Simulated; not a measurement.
# CdI2 (P-3m1): how far a G0W0 gap depends on its settings, part 2 of 2

Plane waves. Earlier steps stand in the parts before.

**4. From PBE, 45 empty bands, 120 eV**

File input.yaml:

```yaml
crystal:
  lattice:
    - [4.2483568949, 0.0, 0.0]
    - [-2.1241784474, 3.6791849953, 0.0]
    - [0.0, 0.0, 6.8844151716]
  atoms:
    - { symbol: Cd, position: [0.0, 0.0, 0.0] }
    - { symbol: I, position: [0.3333333333, 0.6666666667, 0.249559232] }
    - { symbol: I, position: [0.6666666667, 0.3333333333, 0.750440768] }
kpoints:
  mp_grid: { grid: [3, 3, 2] }
hamiltonian:
  xc: pbe
scf:
  occupations: { method: fixed }
gw:
  n_empty_bands: 45
  ecut_chi: 120
  qp_bands: [v1, c1]
  qp_kpoints: band_edges
  screening: { model: contour_deformation }
```

Run with:

```
$ dft run input.yaml --threads 4 --pin off --max-ram 3686MiB --backend cpu --events-out ev --progress --plain --runs-dir out
```

The program printed:

```text
Warning: RAYON_NUM_THREADS=4 ignored (pool sized by the plan → 4); use --threads N
Engine: dft, aarch64-unknown-linux-gnu
Pseudopotentials: kind: paw
Pseudopotential: Cd, paw, valence charge 20, recommended cutoff 420 eV (normal), Cd.paw
Pseudopotential: I, paw, valence charge 17, recommended cutoff 420 eV (normal), I.paw
Functional definition: PBE
  parameter kappa = 0.804
  parameter beta = 0.06672455060314922
  exchange = pbe_x(kappa = kappa, mu = beta*pi^2/3)
  correlation = pbe_c(beta = beta)
Crystal: 3 atoms, lattice volume = 107.607 Å³
Basis set: ecut = 420 eV, 2093 PW (Γ)
Bands: 33, of which v1, the nominal top of the filled ones, is band 27 counted from 1 (26 counted from 0)
Symmetry: 12 space group operations
Space group: P-3m1 (ITA 164), of the structure as read, at distance tolerance 4.8e-5 Å
k-points: 6 of 18
Non-local potential: Cd, projectors of the file, l = 0: 3, l = 1: 2, l = 2: 2, l = 3: 1
Non-local potential: I, projectors of the file, l = 0: 2, l = 1: 2, l = 2: 2, l = 3: 2
PAW form: soft (Blöchl's): semilocal exchange-correlation on the pseudo side does not see the compensation charge
PAW one-centre angular grid: Cd, 590 points (default); XC on 64 Gauss nodes
PAW one-centre angular grid: I, 590 points (default); XC on 64 Gauss nodes
Initial density: superposition of atomic densities (neutral atoms: chi_scale 0, normalization atom), corrected by the library's trained network
Initial wavefunctions: pseudopotential atomic-orbital guess
Functional: x = pbe(κ = 0.804, μ = 0.2195149727645171), c = pbe(β = 0.06672455060314922)
SCF iter   1: F=—  HF=-23281.860583 eV  |F-HF|=—  |Δ(HF+E_count)|=         —  Δρ=1.21e-3  dr2=3.06e-3  ethr=1.77e-3  ⟨swp⟩=5.0  Hψ=699  notcnv=0  defer=22
preconditioner: auto → Resta (q_TF=auto, 2.432 Å⁻¹)  ε∞=3.5  [insulator: Δε(μ)=2.473 eV  Ē_g=11.644 eV  n_scr=22 (ndim 8)  ℏωp=18.3 eV  f_vac=0.134  ε∞_Penn≈3.5]
SCF iter   2: F=—  HF=-23281.860289 eV  |F-HF|=—  |Δ(HF+E_count)|=   2.94e-4  Δρ=5.83e-4  dr2=8.14e-4  ethr=5.66e-6  ⟨swp⟩=2.7  Hψ=348  notcnv=0  defer=23
SCF iter   3: F=—  HF=-23281.860289 eV  |F-HF|=—  |Δ(HF+E_count)|=   8.72e-7  Δρ=2.58e-4  dr2=1.22e-4  ethr=1.51e-6  ⟨swp⟩=2.0  Hψ=239  notcnv=0  defer=22
SCF iter   4: F=—  HF=-23281.860341 eV  |F-HF|=—  |Δ(HF+E_count)|=   5.25e-5  Δρ=8.21e-5  dr2=1.11e-5  ethr=2.26e-7  ⟨swp⟩=2.0  Hψ=270  notcnv=0  defer=22
SCF iter   5: F=—  HF=-23281.860359 eV  |F-HF|=—  |Δ(HF+E_count)|=   1.81e-5  Δρ=2.75e-5  dr2=9.71e-7  ethr=2.05e-8  ⟨swp⟩=2.0  Hψ=268  notcnv=0  defer=21
SCF iter   6: F=—  HF=-23281.860362 eV  |F-HF|=—  |Δ(HF+E_count)|=   2.91e-6  Δρ=9.56e-6  dr2=1.35e-7  ethr=1.80e-9  ⟨swp⟩=2.5  Hψ=386  notcnv=0  defer=21
SCF iter   7: F=-23281.860362 eV  HF=-23281.860362 eV  |F-HF|=1.82e-8  |Δ(HF+E_count)|=   1.70e-7  Δρ=4.05e-6  dr2=2.08e-8  ethr=1.85e-10  ⟨swp⟩=12.5  Hψ=906  notcnv=0
SCF 1 converged in 7 iterations: F = -23281.860362 eV  dr2 = 2.08e-8
NSCF: frozen V_eff on 6 k-points
G₀W₀ screening: q 1/6
G₀W₀ screening: q 2/6 (q-point 3)
G₀W₀ screening: q 3/6 (q-point 4)
G₀W₀ screening: q 4/6 (q-point 5)
G₀W₀ screening: q 5/6 (q-point 6)
G₀W₀ screening: q 6/6 (q-point 2)
G₀W₀ self-energy: k 1/6
G₀W₀ self-energy: k 2/6
G₀W₀ self-energy: k 3/6
G₀W₀ self-energy: k 4/6
G₀W₀ self-energy: k 5/6
G₀W₀ self-energy: k 6/6
NSCF: frozen V_eff on 1 k-points
NSCF: frozen V_eff on 1 k-points
SCF converged after 7 iterations
Free energy (F): -23281.860362 eV
Harris-Foulkes:  -23281.860362 eV  (|F-HF|=1.82e-8)
Internal energy: -23281.860362 eV  (E = F + TS)
E sigma→0 (E₀):  -23281.860362 eV
Fermi energy:    6.184021 eV
--- Per-component energies (eV) ---
  E_band       = -1259.144249
  E_kinetic    = 882.687960
  E_local      = -8393.917350  (includes V_loc(G=0)·N_el)
  E_nonlocal   = -146.988792
  E_hartree    = 4126.018193
  E_xc         = -432.261287
  E_vxc        = -477.997110  (∫ρ·V_xc dr)
  E_paw        = -13716.862404  (= ΣΔE_a)
  E_vpaw       = -1374.970491  (= ΣTr[D̂ρ^β])
  E_aug_tail   = 0.000045  (compensation charges beyond the density's cutoff)
  E_ewald      = -5600.536728
  E_smearing   = -0.000000  (= −TS)
  E_closure    = 0.000000  (closes the sum)
  Σ components = -23281.860362   (vs F -23281.860362, Δ=0.00e0)
--- Band table (eV; the first three rows and the last of 6) ---
  k-point 0: bands = ["-95.3258", "-56.3982", "-56.3981", "-56.3981", "-37.5604", "-37.5604", "-37.5603", "-37.5603", "-37.5557", "-37.5557", "-37.5552", "-37.5552", "-37.5537", "-37.5534", "-5.9002", "-5.2020", "-1.4343", "-1.4343", "-1.3256", "-1.2423", "-1.2423", "2.4462", "5.8890", "5.8890", "6.0390", "6.0390", "6.0409", "8.6464", "10.6527", "12.5219", "12.5219", "14.5723", "15.2529"]
  k-point 1: bands = ["-95.3258", "-56.3982", "-56.3981", "-56.3981", "-37.5604", "-37.5604", "-37.5604", "-37.5604", "-37.5555", "-37.5555", "-37.5554", "-37.5554", "-37.5536", "-37.5535", "-5.7292", "-5.4215", "-1.4340", "-1.4340", "-1.3156", "-1.2424", "-1.2424", "3.1892", "4.5984", "5.7667", "5.7667", "6.1840", "6.1840", "9.7710", "10.6907", "12.3191", "12.3191", "13.9884", "14.6355"]
  k-point 2: bands = ["-95.3257", "-56.3983", "-56.3982", "-56.3982", "-37.5604", "-37.5603", "-37.5600", "-37.5599", "-37.5558", "-37.5557", "-37.5554", "-37.5552", "-37.5534", "-37.5533", "-5.4625", "-5.1608", "-1.3989", "-1.3219", "-1.2476", "-1.2046", "-1.1649", "2.6218", "3.6964", "4.3142", "4.9045", "5.8284", "6.1096", "9.1809", "11.3032", "12.4678", "12.8350", "13.3624", "14.7260"]
  k-point 5: bands = ["-95.3257", "-56.3983", "-56.3983", "-56.3982", "-37.5601", "-37.5600", "-37.5600", "-37.5600", "-37.5556", "-37.5556", "-37.5556", "-37.5555", "-37.5532", "-37.5532", "-5.1728", "-5.1728", "-1.2739", "-1.2739", "-1.2175", "-1.1927", "-1.1927", "2.5290", "3.5503", "3.5503", "3.9156", "5.9167", "5.9167", "9.6162", "11.7018", "11.7018", "13.2531", "14.0565", "15.2189"]
--- G₀W₀: contour deformation, 6 samples at zero and on the imaginary axis and 1 off it, 18 q-points, 45 empty bands' worth ---
  eigenvalues of the whole cell's RPA ε∞ on this k-mesh (on a slab, of 1 + 4πα/V) = 4.4698, 6.8105, 6.8105; static W/v taken at q = 0 is 0.162375
  bands read: the sum over 72 bands ends inside a degenerate multiplet in 1 slot, whose members it reads at an even weight; the widest, k=0: bands 72 to 73 (counted from 1) at 1/2 each
  gw.qp_kpoints: band_edges: 6 of 6 stored k-points solved, in 1 pass; an edge of the gap read off the rows below is read off those points alone
    ik  band        ε_KS         Σx   Σc(E_QP)       V_xc       Z   E_QP_lin       E_QP  E_QP is
     0    27      6.0409   -17.8351     2.5233   -15.1019  0.7605     5.8302     5.8311  root
     0    28      8.6464    -9.0602    -3.1831   -13.2767  0.7974     9.6966     9.6798  root
     1    27      6.1840   -19.0028     2.6420   -16.1468  0.7615     5.9691     5.9700  root
     1    28      9.7710   -10.3896    -3.2874   -14.8825  0.7829    11.0145    10.9764  root
     2    27      6.1096   -18.7649     2.6244   -15.9151  0.7609     5.8831     5.8841  root
     2    28      9.1809    -9.4874    -3.0957   -13.6859  0.7864    10.3055    10.2836  root
     3    27      5.8360   -18.4330     2.6830   -15.4752  0.7565     5.5596     5.5613  root
     3    28      8.9063    -9.2119    -3.0490   -13.3245  0.7891     9.9885     9.9698  root
     4    27      5.0999   -17.4599     2.7995   -14.2791  0.7444     4.7144     4.7186  root
     4    28      8.8538    -8.9561    -2.9670   -12.9310  0.7897     9.8777     9.8616  root
     5    27      5.9167   -18.4390     2.6144   -15.5725  0.7593     5.6633     5.6646  root
     5    28      9.6162   -10.4084    -3.1464   -14.7843  0.7785    10.8800    10.8456  root
```

Run time: 7.8 s. Hardware: 4 threads of Arm Neoverse N1, shared host; peak memory 0.41 GiB.

On its 3×3×2 mesh the gap goes from 2.46 eV (PBE) to 3.71 eV, a shift of +1.25 eV, with 45 empty bands and a screening cutoff of 120 eV. The renormalisation factors Z of the two edge bands lie between 0.74 and 0.80.

**5. From PBE, 150 empty bands, 100 eV**

Edit input.yaml of step 4 so:

```diff
@@ -16,4 +16,4 @@
 gw:
-  n_empty_bands: 45
-  ecut_chi: 120
+  n_empty_bands: 150
+  ecut_chi: 100
   qp_bands: [v1, c1]
```

Run with:

```
$ dft run input.yaml --threads 4 --pin off --max-ram 3686MiB --backend cpu --events-out ev --progress --plain --runs-dir out
```

The program printed (excerpt; [...] marks lines left out):

```text
Warning: RAYON_NUM_THREADS=4 ignored (pool sized by the plan → 4); use --threads N
[...]
Pseudopotentials: kind: paw
Pseudopotential: Cd, paw, valence charge 20, recommended cutoff 420 eV (normal), Cd.paw
Pseudopotential: I, paw, valence charge 17, recommended cutoff 420 eV (normal), I.paw
Functional definition: PBE
[...]
Crystal: 3 atoms, lattice volume = 107.607 Å³
Basis set: ecut = 420 eV, 2093 PW (Γ)
Bands: 33, of which v1, the nominal top of the filled ones, is band 27 counted from 1 (26 counted from 0)
Symmetry: 12 space group operations
Space group: P-3m1 (ITA 164), of the structure as read, at distance tolerance 4.8e-5 Å
k-points: 6 of 18
[...]
SCF iter   1: F=—  HF=-23281.860583 eV  |F-HF|=—  |Δ(HF+E_count)|=         —  Δρ=1.21e-3  dr2=3.06e-3  ethr=1.77e-3  ⟨swp⟩=5.0  Hψ=699  notcnv=0  defer=22
[...]
     0    27      6.0409   -17.8351     2.0955   -15.1019  0.7598     5.3946     5.4032  root
     0    28      8.6464    -9.0602    -3.7196   -13.2767  0.7959     9.1467     9.1433  root
     1    27      6.1840   -19.0028     2.2309   -16.1468  0.7608     5.5507     5.5590  root
     1    28      9.7710   -10.3896    -3.8642   -14.8825  0.7810    10.4073    10.3996  root
     2    27      6.1096   -18.7649     2.2150   -15.9151  0.7602     5.4661     5.4748  root
     2    28      9.1809    -9.4874    -3.6567   -13.6859  0.7847     9.7272     9.7227  root
     3    27      5.8360   -18.4330     2.2929   -15.4752  0.7560     5.1607     5.1712  root
     3    28      8.9063    -9.2119    -3.6001   -13.3245  0.7874     9.4225     9.4187  root
     4    27      5.0999   -17.4599     2.4542   -14.2791  0.7443     4.3566     4.3733  root
     4    28      8.8538    -8.9561    -3.5017   -12.9310  0.7880     9.3300     9.3269  root
     5    27      5.9167   -18.4390     2.2155   -15.5725  0.7588     5.2563     5.2657  root
     5    28      9.6162   -10.4084    -3.7407   -14.7843  0.7765    10.2587    10.2513  root
```

Wall time 14 s (4 threads of Arm Neoverse N1, shared host); peak memory 0.61 GiB.

On its 3×3×2 mesh the gap goes from 2.46 eV (PBE) to 3.58 eV, a shift of +1.12 eV, with 150 empty bands and a screening cutoff of 100 eV. The renormalisation factors Z of the two edge bands lie between 0.74 and 0.80.

**6. Results**

The summary covers parts 1 to 2.

| start | potentials | frequencies | empty bands | cutoff (eV) | mesh | Kohn-Sham gap (eV) | G0W0 gap (eV) |
| --- | --- | --- | --- | --- | --- | --- | --- |
| PBE | PAW | full | 30 | 40 | 3×3×2 | 2.46 | 3.71 |
| PBE | PAW | full | 45 | 120 | 3×3×2 | 2.46 | 3.71 |
| PBE | PAW | full | 150 | 100 | 3×3×2 | 2.46 | 3.58 |

Gaps are those on each run's own mesh. Runs that failed or were set aside have no row.

Over the runs in the table the G0W0 gap on the mesh spans 3.58 to 3.71 eV, and the shift from the starting levels +1.12 to +1.25 eV; where more than one setting differs between two runs, no single one explains their difference. G0W0 here is at a finite number of bands, screening cutoff and k mesh, not at the basis limit. Spin-orbit coupling is left out.
